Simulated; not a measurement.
BaFeO3:

```xyz
5
Lattice="4.0200 0.0000 0.0000 0.0000 4.0200 0.0000 0.0000 0.0000 4.0200" Properties=species:S:1:pos:R:3 pbc="T T T"
Ba    0.0000    0.0000    0.0000
Fe    2.0100    2.0100    2.0100
O     2.0100    0.0000    2.0100
O     0.0000    2.0100    2.0100
O     2.0100    2.0100    0.0000
```

Base run:

| Item | Value |
| --- | --- |
| Program | unnamed code |
| Functional | revPBE |
| Potentials or basis | built-in PAW |
| Cutoff | 420 eV (not typed: the program's choice for these potentials) |
| k mesh | 7 × 7 × 7 |
| Occupations | fermi-dirac, width 0.05 eV |
| Spin | collinear spin, ferromagnetic start |
| Starting moments | [0.0, 3.0, 0.0, 0.0, 0.0] μB |

Its results: band gap on the k mesh none (metal or under the smearing width); pressure -2.7 GPa; net moment 3.87 μB per cell; site moments Ba +0.01; Fe +3.03; O +0.17 μB.

Question: The run is repeated on the same cell with these changes: functional from revPBE to PBE; occupations from fermi-dirac, width 0.05 eV to gaussian, width 0.015 eV. What comes out?

Answer: Band gap on the k mesh none (metal or under the smearing width); pressure -5.9 GPa; net moment 3.88 μB per cell; site moments Ba +0.01; Fe +3.02; O +0.18 μB.

Caveats: a cell with one magnetic atom can't hold antiferromagnetic order, which such compounds often take; semilocal functionals often make such compounds metallic where correlation or magnetic order opens a gap, which also shifts bond lengths; spin-orbit coupling is left out, which moves the levels of the heavy elements (some runs); the PAW data sets come from PBE, with cores solved anew for the run's functional, which leaves a small shift of forces and pressure (some runs).

Wall time of the runs with 5 atoms in the input: PBE single point, 1.5 s; revPBE band structure, 4 s. They ran on 2 threads of AMD EPYC 9R45 (Zen 5). Launch command: `dft run input.yaml --threads 2 --pin off --max-ram 5632MiB --backend cpu --events-out ev --progress --plain --runs-dir out`. This isn't a like-for-like benchmark. The hosts were shared, so the times are rough. The program was a development build.
